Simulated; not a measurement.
A plane-wave DFT run (scalar-relativistic PAW potentials unless the input names others): input and command.

```yaml
crystal:
  lattice:
    - [3.6802649873, 0.0, 0.0]
    - [0.0, 3.6802649873, 0.0]
    - [0.0, 0.0, 10.7503395395]
  atoms:
    - { symbol: Zn, position: [0.0, -0.1086878258, 0.0] }
    - { symbol: Zn, position: [0.5, 0.6086878258, 0.5] }
    - { symbol: Cl, position: [0.0, 0.3995710933, 0.1267098171] }
    - { symbol: Cl, position: [0.0, 0.5847267675, 0.6267098171] }
    - { symbol: Cl, position: [0.5, 0.1004289067, 0.3732901829] }
    - { symbol: Cl, position: [0.5, -0.0847267675, 0.8732901829] }
basis:
  ecutwfc: 420
kpoints:
  mp_grid: { grid: [6, 6, 2] }
hamiltonian:
  xc: pbe
  dispersion: d3bj
scf:
  occupations: { method: gaussian, width: 0.05 }
  max_iter: 3
output:
  forces: true
  eigenvalues: true
  stress: true
```

```bash
dft run input.yaml --threads 2 --pin off --max-ram 5120MiB --backend cpu --events-out ev --progress --plain --runs-dir out
```

Abridged log:
```
Basis set: ecut = 420 eV, 2843 PW (Γ), exchange–correlation on 50×50×144 points (8 copies of the dense FFT grid, shifted against one another)
Bands: 32, of which v1, the nominal top of the filled ones, is band 26 counted from 1 (25 counted from 0)
Symmetry: 4 space group operations
k-points: 32 of 72
SCF iter   1: F=—  HF=-10964.027364 eV  |F-HF|=—  |Δ(HF+E_count)|=         —  Δρ=6.79e-4  dr2=1.14e-3  ethr=1.77e-3  ⟨swp⟩=4.6  Hψ=10409  notcnv=0
SCF iter   2: F=—  HF=-10964.026853 eV  |F-HF|=—  |Δ(HF+E_count)|=   5.11e-4  Δρ=3.07e-4  dr2=2.06e-4  ethr=2.19e-6  ⟨swp⟩=3.1  Hψ=4380  notcnv=0
SCF iter   3: F=—  HF=-10964.026896 eV  |F-HF|=—  |Δ(HF+E_count)|=   4.26e-5  Δρ=2.07e-4  dr2=6.24e-5  ethr=3.97e-7  ⟨swp⟩=3.0  Hψ=3644  notcnv=0
```

Q: What is wrong with this input?

A: The fault is too few SCF iterations (scf.max_iter: not typed → 3, the first being the value of the sound run). Setting it back cures it. The log, from which this was withheld above, says: «Error: did not converge after 3 iterations: dr2 = 6.24e-5 (threshold 1.00e-7), under the density mixer `msr1`, which `scf.mixing.algorithm: auto` chose by the deck's other keys (type `scf.mixing.algorithm: msr1` to keep it); raise `scf.max_iter`, which need not help a stalled SCF, or adjust the mixing (`scf.mixing`) or, under a smearing, its width (`scf.occupations.width` …» The run stopped without converging. A reference run from the same start on usual settings converged with pressure 0.24 GPa, largest force 0.122 eV/Å, gap on the mesh 3.77 eV.

The run took 3.7 s on 2 threads of Arm Neoverse V1, on a shared host, peak memory 0.4 GiB.